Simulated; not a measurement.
The elements of this relaxed trial crystal are hidden behind letters.

```
lattice vectors (Å)
   0.0000    2.6339    2.6339
   2.6339    0.0000    2.6339
   2.6339    2.6339    0.0000
fractional positions
X 0.0000 0.0000 0.0000
Z 0.2500 0.2500 0.2500
```

Theory: DFT PBE, scalar-relativistic, plane waves, PAW. Settings of the last relaxation (2-atom cell): 420 eV, 18×18×18 k points, Gaussian smearing of 0.10 eV, no spin polarisation.

| Item | Value |
| --- | --- |
| Space group | F-43m (No. 216) |
| Conventional cell | a = 5.268 Å |
| Volume per atom | 18.27 Å³ |
| Density | 5.98 g/cm³ |
| Formation energy | +0.49 eV/atom |
| Gap on the 18×18×18 mesh of the 2-atom cell | 0 eV (a metal) |

Energies are uncorrected and count from the elements' standard states at the same level.

Task: X is a d-block element of period 4 and Z is a p-block element of period 4. Which elements are they?

Result: X = Co, Z = Ge, so the formula is CoGe, here in the zinc blende type. Density times volume gives a mean mass of 5.98 × 18.27/1.6605 = 65.8 u per atom, and this set has 65.8 u. Co has 4 Ge at 2.28 Å; Ge has 4 Co at 2.28 Å. Other sets within the hints have nearly the same mass, so mass alone doesn't settle it; this one was computed.

Trial moments died out on the coarse mesh, so the last step has no spin; another magnetic start might hold. A structure relaxed within its symmetry needn't be a true minimum. Another cell of CoGe relaxed alike, in P2_13 (a Materials Project cell), lies 0.69 eV/atom lower, so this cell isn't the stable form at this level.

Wall time of the runs, where recorded: PBE single point (2 atoms), 13 s; PBE cell relaxation (3 runs, 2 to 8 atoms), 84 s to 3.8 min each. They ran on one thread of Intel Xeon at 2.5 GHz (Skylake/Cascade Lake). Launch command: `dft run input.yaml --threads 1 --pin off --max-ram 2560MiB --backend cpu --events-out ev --progress --plain --runs-dir out`. The times give a sense of scale, and aren't a controlled comparison. The hosts were shared, so the times are rough. The program was a development build.
